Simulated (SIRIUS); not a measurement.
**AgI under changes of volume**

One of the cells (29.346 Å³/atom); the others are scaled copies at fixed shape and fractional positions:

```
I Ag
1.0
     0.00000    3.08450    3.08450
     3.08450    0.00000    3.08450
     3.08450    3.08450    0.00000
I Ag
1 1
Direct
  0.50000 0.50000 0.50000
  0.00000 0.00000 0.00000
```

Measurements of this composition are mostly on another form, of space group No. 229.

| Item | Value |
| --- | --- |
| Program | SIRIUS 7.12.0 |
| Functional | LDA |
| Potentials or basis | all-electron FP-LAPW |
| Cutoff | 163 eV |
| Basis | apw+lo standard |
| k mesh | 8 × 8 × 8 |
| Occupations | fermi-dirac, width 0.05 eV |
| Spin | no spin polarisation |

| volume (Å³/atom) | energy over the lowest point (meV/atom) | gap on the mesh (eV) |
| --- | --- | --- |
| 27.586 | 0.00 | 0.36 |
| 28.173 | 13.64 | 0.41 |
| 28.759 | 29.71 | 0.47 |
| 29.346 | ? | ? |
| 29.933 | 67.98 | 0.56 |
| 30.520 | 89.70 | 0.61 |
| 31.107 | 112.79 | 0.66 |

What does the run at 29.346 Å³/atom give?

Energy over the lowest point 47.98 meV/atom; gap on the mesh 0.52 eV.

Worked out: A Birch-Murnaghan fit of order 3 (a polynomial in V^(-2/3)) to the other rows has no minimum within the range. It gives 47.92 meV/atom at 29.346 Å³/atom, against the run's 47.98. A straight line through the other rows of the gap, of slope 2.48 eV per unit of ln V, gives 0.51 eV, against the run's 0.52.

Energies are extrapolated to zero smearing.

Caveats: spin-orbit coupling is left out, which moves the levels of the heavy elements.

A mesh can miss the band edges.

Time and hardware: 7 timed runs behind this (LDA equation of state; inputs of 2 atoms) took 62 to 69 s of wall time each (median 67 s), on one thread of Arm Neoverse V1. The hosts were shared with other jobs, which can slow a run.
